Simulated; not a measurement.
# What moves the field gradients of BaPb2C2O6F2?

Cell of run 1: a Materials Project structure (computed, not necessarily an observed phase).

Space group R-3m:H (No. 166); a = 5.2488, c = 24.0514 Å, γ = 120.00°.

```
site  Wyckoff  site symmetry       x       y       z
  Ba       3a            -3m  0.0000  0.0000  0.0000
  Pb       6c             3m  0.0000  0.0000  0.2166
   C       6c             3m  0.0000  0.0000  0.4298
   O      18h             .m  0.8571  0.1429  0.4306
   F       6c             3m  0.0000  0.0000  0.3098
```

One atom of each set is listed; the run and its k-mesh use a cell of 13 atoms with edges of 8.57, 8.57, 8.57 Å.

All runs are DFT with the program (plane waves and PAW, scalar-relativistic unless spin–orbit coupling is named, Γ-centred meshes, Fermi–Dirac smearing where given) in this cell.

Run 1: PBE, gradients read without the response of the cores, atoms as given; 420 eV, 5×5×5 k-points, smearing 0.02 eV.
Run 2: r2SCAN, gradients read without the response of the cores, atoms as given; 500 eV, 5×5×5 k-points, smearing 0.02 eV.
Run 3: PBE with spin–orbit coupling, gradients read without the response of the cores, atoms as given; 420 eV, 5×5×5 k-points, smearing 0.02 eV.

| run | Ba V_zz (η) | Pb V_zz (η) | C V_zz (η) | O V_zz (η) | F V_zz (η) |
| --- | --- | --- | --- | --- | --- |
| 1 | -4.73 (0.00) | -15.78 (0.00) | 2.55 (0.00) | 11.03 (0.66) | 6.09 (0.00) |
| 2 | -5.24 (0.00) | -17.40 (0.00) | 3.08 (0.00) | 11.58 (0.67) | 5.94 (0.00) |
| 3 | ? | ? | ? | ? | ? |

V_zz in 10²¹ V/m².

Problem. Estimate the row of run 3.

Solution. Ba: -4.87 (0.00); Pb: -15.86 (0.00); C: 2.54 (0.00); O: 10.98 (0.64); F: 6.59 (0.00). It lies nearest to run 1, from whose tensors on these sites it differs by 0.50 at most (largest principal value of the difference, on F). Taken one at a time, the functional (r2SCAN with its higher cutoff) moves the tensors on these sites by up to 1.63 (largest principal value of the change, on Pb), spin–orbit coupling by 0.50 (F).

In run 2 the atoms aren't at the calculated equilibrium (largest force 0.71 eV/Å).

Cost: 3 timed runs behind this (inputs of 13 atoms) needed 5.8 to 48 s of wall time each, on one thread of AMD EPYC 9R45 (Zen 5). Launch command: `dft run input.yaml --threads 1 --pin off --max-ram 3072MiB --backend cpu --events-out ev --progress --plain --runs-dir out`. The hosts were shared with other jobs. The program was a development build.
